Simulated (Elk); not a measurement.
**Pb: Fourier components of the all-electron density**

```
Pb
1.0
     3.47159    0.00000    0.00000
    -1.73580    3.00649    0.00000
     0.00000    0.00000    5.99739
Pb
2
Direct
  0.33333 0.66667 0.25000
  0.66667 0.33333 0.75000
```

Atoms are numbered in the order listed.

Structure from Materials Project entry mp-20745 (possibly hypothetical), not relaxed further.

No spin–orbit coupling, which matters for the heavy atoms here.

Level of theory: DFT, PBE, all-electron APW+lo, Dirac cores, scalar-relativistic bands (Elk 11.2.3 with local patches).

Settings: a Γ-centred 11×11×6 k mesh, Fermi–Dirac smearing of 0.0272 eV, R·Kmax = 8 on the mean sphere radius, lmax = 10, no spin polarisation; no run of a second program bears this one out, and levels, gaps and moments can depend on Elk's basis and start.

|F| is in electrons for the cell listed above (2 atoms), for atoms at rest (no thermal factor, no anomalous dispersion); h k l refer to that cell's reciprocal vectors, one member of each set of equal d and |F|.

```json
{"h k l": "0 0 1", "count": "2", "d (Å)": "5.9974", "sin θ/λ (1/Å)": "0.083", "F modulus (e)": "0.00"}
{"h k l": "1 -1 0", "count": "6", "d (Å)": "3.0065", "sin θ/λ (1/Å)": "0.166", "F modulus (e)": "72.23"}
{"h k l": "0 0 2", "count": "2", "d (Å)": "2.9987", "sin θ/λ (1/Å)": "0.167", "F modulus (e)": "144.38"}
{"h k l": "1 -1 1", "count": "12", "d (Å)": "2.6877", "sin θ/λ (1/Å)": "0.186", "F modulus (e)": "122.26"}
{"h k l": "1 -1 2", "count": "12", "d (Å)": "2.1231", "sin θ/λ (1/Å)": "0.235", "F modulus (e)": "66.62"}
{"h k l": "0 0 3", "count": "2", "d (Å)": "1.9991", "sin θ/λ (1/Å)": "0.250", "F modulus (e)": "0.00"}
{"h k l": "1 1 0", "count": "6", "d (Å)": "1.7358", "sin θ/λ (1/Å)": "0.288", "F modulus (e)": "125.19"}
{"h k l": "2 -1 -1", "count": "12", "d (Å)": "1.6674", "sin θ/λ (1/Å)": "0.300", "F modulus (e)": "0.00"}
{"h k l": "1 -1 -3", "count": "12", "d (Å)": "1.6647", "sin θ/λ (1/Å)": "0.300", "F modulus (e)": "106.83"}
{"h k l": "2 -2 0", "count": "6", "d (Å)": "1.5032", "sin θ/λ (1/Å)": "0.333", "F modulus (e)": "59.35"}
{"h k l": "1 -2 2", "count": "12", "d (Å)": "1.5023", "sin θ/λ (1/Å)": "0.333", "F modulus (e)": "118.67"}
{"h k l": "0 0 4", "count": "2", "d (Å)": "1.4993", "sin θ/λ (1/Å)": "0.333", "F modulus (e)": "118.60"}
{"h k l": "0 2 1", "count": "12", "d (Å)": "1.4581", "sin θ/λ (1/Å)": "0.343", "F modulus (e)": "101.55"}
{"h k l": "0 2 2", "count": "12", "d (Å)": "1.3438", "sin θ/λ (1/Å)": "0.372", "F modulus (e)": "56.65"}
{"h k l": "0 1 4", "count": "12", "d (Å)": "1.3418", "sin θ/λ (1/Å)": "0.373", "F modulus (e)": "56.60"}
{"h k l": "1 -2 -3", "count": "12", "d (Å)": "1.3107", "sin θ/λ (1/Å)": "0.381", "F modulus (e)": "0.00"}
{"h k l": "2 0 3", "count": "12", "d (Å)": "1.2015", "sin θ/λ (1/Å)": "0.416", "F modulus (e)": "93.18"}
{"h k l": "0 0 5", "count": "2", "d (Å)": "1.1995", "sin θ/λ (1/Å)": "0.417", "F modulus (e)": "0.00"}
{"h k l": "2 1 0", "count": "12", "d (Å)": "1.1363", "sin θ/λ (1/Å)": "0.440", "F modulus (e)": "52.35"}
{"h k l": "2 -1 -4", "count": "12", "d (Å)": "1.1347", "sin θ/λ (1/Å)": "0.441", "F modulus (e)": "104.62"}
{"h k l": "3 -2 -1", "count": "24", "d (Å)": "1.1165", "sin θ/λ (1/Å)": "0.448", "F modulus (e)": "89.87"}
{"h k l": "0 1 5", "count": "12", "d (Å)": "1.1141", "sin θ/λ (1/Å)": "0.449", "F modulus (e)": "?"}
{"h k l": "1 -3 -2", "count": "24", "d (Å)": "1.0626", "sin θ/λ (1/Å)": "0.471", "F modulus (e)": "50.58"}
{"h k l": "2 0 -4", "count": "12", "d (Å)": "1.0616", "sin θ/λ (1/Å)": "0.471", "F modulus (e)": "?"}
{"h k l": "3 -3 0", "count": "6", "d (Å)": "1.0022", "sin θ/λ (1/Å)": "0.499", "F modulus (e)": "?"}
{"h k l": "0 0 6", "count": "2", "d (Å)": "0.9996", "sin θ/λ (1/Å)": "0.500", "F modulus (e)": "97.90"}
{"h k l": "3 0 -1", "count": "12", "d (Å)": "0.9885", "sin θ/λ (1/Å)": "0.506", "F modulus (e)": "0.00"}
{"h k l": "1 2 -3", "count": "24", "d (Å)": "0.9879", "sin θ/λ (1/Å)": "0.506", "F modulus (e)": "84.24"}
{"h k l": "1 1 -5", "count": "12", "d (Å)": "0.9868", "sin θ/λ (1/Å)": "0.507", "F modulus (e)": "0.00"}
{"h k l": "3 -3 -2", "count": "12", "d (Å)": "0.9505", "sin θ/λ (1/Å)": "0.526", "F modulus (e)": "95.20"}
```

(1) Fill in the row 0 1 5.

(2) Fill in the row 2 0 -4.

(3) Fill in the row 3 -3 0.

(4) What is F(000)?

## Answers

(1) |F| = 89.77 e.

(2) |F| = 50.55 e.

(3) |F| = 98.04 e.

(4) The number of electrons in the cell, 164.

The Elk run behind this (2 atoms in its input) took 1.8 min (wall time) on one thread (processor not recorded). Command: `OMP_NUM_THREADS=1 elk`.
